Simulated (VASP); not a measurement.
In2Au:

```
Au In
1.0
     0.00000    3.25100    3.25100
     3.25100    0.00000    3.25100
     3.25100    3.25100    0.00000
Au In
1 2
Direct
  0.00000 0.00000 0.00000
  0.75000 0.75000 0.75000
  0.25000 0.25000 0.25000
```

- Program: VASP 6.6.1
- Task: single point
- Functional: PBEsol
- Potentials or basis: VASP PAW PBE potentials, release 64 (Au, In_d)
- Cutoff: 520 eV
- k mesh: 7 × 7 × 7
- Occupations: fermi-dirac, width 0.05 eV
- Spin: no spin polarisation

On this cell: pressure 1.4 GPa; largest force zero by symmetry; band gap on the k mesh none (metal or under the smearing width).

The same run follows on a disturbed copy (atoms moved at random, drawn with an rms of 0.05 Å):

```
Au In
1.0
     0.00000    3.25100    3.25100
     3.25100    0.00000    3.25100
     3.25100    3.25100    0.00000
Au In
1 2
Direct
  0.00389 0.00091 0.00523
  0.74586 0.76692 0.74281
  0.24729 0.24960 0.23844
```

**Question.** What changes?

**Answer.** The energy (extrapolated to zero smearing) moves by +10.1 meV/atom; pressure 1.8 GPa; largest force 0.507 eV/Å; band gap on the k mesh none (metal or under the smearing width).

Forces in eV/Å, atoms in the order of the input:
```
Au  -0.197 -0.462 -0.068
In  -0.117  0.183 -0.147
In   0.314  0.279  0.215
```

Stress tensor (GPa, compression positive):
```
1.84 0.76 0.16
0.76 1.62 0.88
0.16 0.88 1.83
```

Caveats: the PAW data sets were made with another functional, which shifts forces and pressure a little.

Of two timed runs behind this (PBEsol single point; inputs of 3 atoms), the shorter needed 17 s of wall time and the longer 1.7 min, on one MPI rank of Intel Xeon 6975P-C (Granite Rapids). Launch command: `mpirun -np 1 vasp_std > vasp.out`. The hosts were shared with other jobs, which can slow a run.
